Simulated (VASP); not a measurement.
A run of VASP 6.6.1 is set up as follows.

The input INCAR:

```
PREC = Accurate ; ENCUT = 520
EDIFF = 1E-7 ; ISMEAR = 0
SIGMA = 0.02 ; LREAL = F
LASPH = T ; NELM = 100
ALGO = Fast ; ISIF = 2
LWAVE = F ; LCHARG = F
MAGMOM = 0 0 0 0 0 0 0 0 0 ; LORBIT = 11
LSORBIT = T ; GGA_COMPAT = F
GGA = PE ; KPAR = 2
```

The input KPOINTS:

```
Automatic mesh
0
Gamma
  6 6 6
```

File POSCAR:

```
Mg2Ge
1.0
    0.0000000000      3.1890000000      3.1890000000
    3.1890000000      0.0000000000      3.1890000000
    3.1890000000      3.1890000000      0.0000000000
Ge Mg
1 2
Direct
    0.0000000000      0.0000000000      0.0000000000
    0.7500000000      0.7500000000      0.7500000000
    0.2500000000      0.2500000000      0.2500000000
```

Contents of KPOINTS_OPT:

```
path GXWKGLUWLK,UX
15
line-mode
reciprocal
 0.0000000000  0.0000000000  0.0000000000  G
 0.5000000000  0.0000000000  0.5000000000  X

 0.5000000000  0.0000000000  0.5000000000  X
 0.5000000000  0.2500000000  0.7500000000  W

 0.5000000000  0.2500000000  0.7500000000  W
 0.3750000000  0.3750000000  0.7500000000  K

 0.3750000000  0.3750000000  0.7500000000  K
 0.0000000000  0.0000000000  0.0000000000  G

 0.0000000000  0.0000000000  0.0000000000  G
 0.5000000000  0.5000000000  0.5000000000  L

 0.5000000000  0.5000000000  0.5000000000  L
 0.6250000000  0.2500000000  0.6250000000  U

 0.6250000000  0.2500000000  0.6250000000  U
 0.5000000000  0.2500000000  0.7500000000  W

 0.5000000000  0.2500000000  0.7500000000  W
 0.5000000000  0.5000000000  0.5000000000  L

 0.5000000000  0.5000000000  0.5000000000  L
 0.3750000000  0.3750000000  0.7500000000  K

 0.6250000000  0.2500000000  0.6250000000  U
 0.5000000000  0.0000000000  0.5000000000  X
```

Potentials or basis: VASP PAW PBE potentials, release 64 (Ge_d, Mg).

Command:

```console
$ cat potpaw_PBE.64/Ge_d/POTCAR potpaw_PBE.64/Mg/POTCAR > POTCAR
$ mpirun -np 2 vasp_ncl > vasp.out
```

Problem. What does it give for the pressure?

Solution. 0.8 GPa.

Run time: the PBE band structure with spin-orbit coupling behind this (3 atoms in its input) needed 4.7 min on 2 MPI ranks of AMD EPYC 7R13 (Zen 3). The host was shared, so the time is rough.
